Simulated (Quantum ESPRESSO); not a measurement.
**RbCl under changes of volume**

One of the cells (30.488 Å³/atom); the others are scaled copies at fixed shape and fractional positions:

```
CELL_PARAMETERS angstrom
3.93597 0.00000 0.00000
0.00000 3.93597 0.00000
0.00000 0.00000 3.93597
ATOMIC_POSITIONS crystal
Rb 0.00000 0.00000 0.00000
Cl 0.50000 0.50000 0.50000
```

Measurements of this composition are mostly on another form, of space group No. 225.

| Property | Result |
| --- | --- |
| Program | Quantum ESPRESSO 7.5 |
| Functional | PBE |
| Potentials or basis | SSSP 1.3 efficiency PBE |
| Cutoff | 816 eV |
| Density cutoff | 5987 eV |
| k mesh | 7 × 7 × 7 |
| Occupations | fermi-dirac, width 0.05 eV |
| Spin | no spin polarisation |

| volume (Å³/atom) | energy over the lowest point (meV/atom) | pressure (GPa) | gap on the mesh (eV) |
| --- | --- | --- | --- |
| 28.658 | 23.04 | 2.4 | 5.28 |
| 29.268 | ? | ? | ? |
| 29.878 | 8.64 | 1.4 | 5.08 |
| 30.488 | 4.25 | 0.9 | 4.99 |
| 31.098 | 1.45 | 0.5 | 4.90 |
| 31.707 | 0.09 | 0.2 | 4.81 |
| 32.317 | 0.00 | -0.1 | 4.73 |

Task: What does the run at 29.268 Å³/atom give?

Result: Energy over the lowest point 14.83 meV/atom; pressure 1.9 GPa; gap on the mesh 5.18 eV.

Worked out: A Birch-Murnaghan fit of order 3 (a polynomial in V^(-2/3)) to the other rows has its minimum at 32.05 Å³/atom with B0 = V·E''(V) = 16.5 GPa and B' = 5.0. It gives 14.83 meV/atom at 29.268 Å³/atom, against the run's 14.83, and -dE/dV = 1.9 GPa, against 1.9. A straight line through the other rows of the gap, of slope -4.58 eV per unit of ln V, gives 5.18 eV, against the run's 5.18.

Energies are extrapolated to zero smearing.

Caveats: an odd mesh through Γ misses points on the zone boundary, where band edges often lie. Spin-orbit coupling on Rb is left out.

Timing: 7 timed runs behind this (PBE single point; inputs of 2 atoms) took 13 to 18 s of wall time each (median 16 s), on one thread of Intel Xeon Platinum 8488C (Sapphire Rapids). Launch command: `OMP_NUM_THREADS=1 pw.x -in pw.in > pw.out`. The hosts were shared with other jobs.
